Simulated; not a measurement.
CH3 on a (100) slab of ZnO (P6_3mc (No. 186)), 6 planes, outer planes ZnO (top) and ZnO (bottom), 1 a cell of 34.2 Å², relaxed and still whole (its atoms last):

```
CELL_PARAMETERS angstrom
6.50949 0.00000 0.00000
0.00000 5.25642 0.00000
0.00000 0.00000 24.94975
ATOMIC_POSITIONS crystal
Zn 0.50000 0.99838 0.32064
Zn 0.00000 0.99838 0.32064
O 0.50000 0.61952 0.32064
O 0.00000 0.61952 0.32064
Zn 0.75000 0.49838 0.35830
Zn 0.25000 0.49838 0.35830
O 0.75000 0.11952 0.35830
O 0.25000 0.11952 0.35830
Zn 0.75000 0.99838 0.43362
Zn 0.25000 0.99838 0.43362
O 0.75000 0.61952 0.43362
O 0.25000 0.61952 0.43362
Zn 0.00073 0.49454 0.46774
Zn 0.49925 0.49454 0.46772
O 0.99869 0.11601 0.47395
O 0.50137 0.11604 0.47390
Zn 0.01922 0.98521 0.54785
Zn 0.48082 0.98512 0.54774
O 0.00426 0.60986 0.54818
O 0.49536 0.60978 0.54812
Zn 0.24979 0.45139 0.57707
Zn 0.74975 0.47121 0.57044
O 0.25023 0.09908 0.59115
O 0.75001 0.10081 0.58880
C 0.74941 0.04415 0.64551
H 0.88600 0.12714 0.66475
H 0.60785 0.11741 0.66402
H 0.75414 0.83607 0.65139
```

Computed with an electronic-structure code, DFT PBE+D3(BJ), scalar-relativistic, plane waves, PAW. Plane waves to 420 eV, a k mesh through Γ of 3×3×1 on the computed 28-atom cell and Gaussian smearing (0.05 eV); collinear spin. The cell repeats along c with a dipole correction in the vacuum.

It binds with 1.31 eV a molecule against the clean slab and the free molecule (no zero-point or thermal terms); its shortest contact is C–O 1.45 Å. Take first-order desorption with no barrier to adsorption, no reaction on the face and an assumed prefactor of 10^13 s⁻¹.

Task: How long does a molecule stay at 300 K?

Result: τ = ν⁻¹·exp(E/k_BT) with k_BT = 0.0259 eV: E/k_BT = 50.7, so τ ≈ 1×10^9 s. It doesn't desorb at this temperature.

Task: Where does its peak lie in a desorption experiment heated at 2 K/s?

Result: The peak obeys E/(k_B·T_p²) = (ν/β)·exp(−E/k_BT_p). Solving gives T_p ≈ 476 K (E/k_BT_p = 31.9). An error of 0.1 eV in E moves it by about 36 K, and larger molecules have larger prefactors, which lowers it.

Task: Is this physisorption or chemisorption?

Result: The tightest contact, C–O 1.45 Å, is 1.02 times the sum of covalent radii, and deformation and lateral interaction add up to +0.97 eV. This is chemisorption.

The clean reference is an ideal cut relaxed in this small cell. Real faces with dangling bonds reconstruct or are passivated, and a lower clean face would weaken the binding, shorten τ and lower T_p.

The molecule may also break up before it leaves, which wasn't tried.

Wall-clock times, where recorded: PBE+D3(BJ) single point (3 runs, 4 to 28 atoms), 2 to 5.3 s each on 8 threads; PBE+D3(BJ) cell relaxation (4 atoms), 8.5 s on 8 threads; PBE+D3(BJ) relaxation (4 runs, 4 to 28 atoms), 73 s to 3.7 min each on 1 to 8 threads. They ran on various AMD EPYC, Arm Neoverse and Intel Xeon processors (where recorded). Launch command of the longest: `dft run input.yaml --threads 8 --pin off --max-ram 20480MiB --backend cpu --events-out ev --progress --plain --runs-dir out`. Each time covers all that its run computed. Some hosts were shared with other jobs. The program was a development build.
